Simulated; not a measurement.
## GaN: the effect of functional

Crystal: GaN.

```
Ga N
1.0
     3.22185    0.00000    0.00000
    -1.61092    2.79020    0.00000
     0.00000    0.00000    5.23398
Ga N
2 2
Direct
  0.66667 0.33333 0.50000
  0.33333 0.66667 0.00000
  0.66667 0.33333 0.87500
  0.33333 0.66667 0.37500
```

The cell isn't the ideal one: volume scaled by 1.04.

Alike in all runs:

* Program: an electronic-structure code
* Task: single point
* Potentials or basis: all-electron LAPW, scalar-relativistic
* Basis error allowed: 0.002 eV/atom
* k mesh: 10 × 10 × 5
* Occupations: fermi-dirac, width 0.05 eV
* Spin: no spin polarisation

```tsv
functional	cutoff	gap on the mesh (eV)	pressure (GPa)	largest force (eV/Å)
LDA	385 eV (chosen from the basis error)	1.71	-10.8	0.12
PBEsol	384 eV (chosen from the basis error)	1.66	-5.9	0.12
r2SCAN	384 eV (chosen from the basis error)	?	?	?
```

Problem. What does the run with functional r2SCAN give?

Solution. gap on the mesh 2.13 eV; pressure -6.1 GPa; largest force 0.13 eV/Å.

Wall times with 4 atoms in the input: LDA single point, 21 s; PBEsol single point, 23 s; r2SCAN single point, 27 s. They ran on 2 threads of Arm Neoverse V2. The times give a sense of scale, and aren't a controlled comparison. The hosts were shared, so the times are rough. The program was a development build.
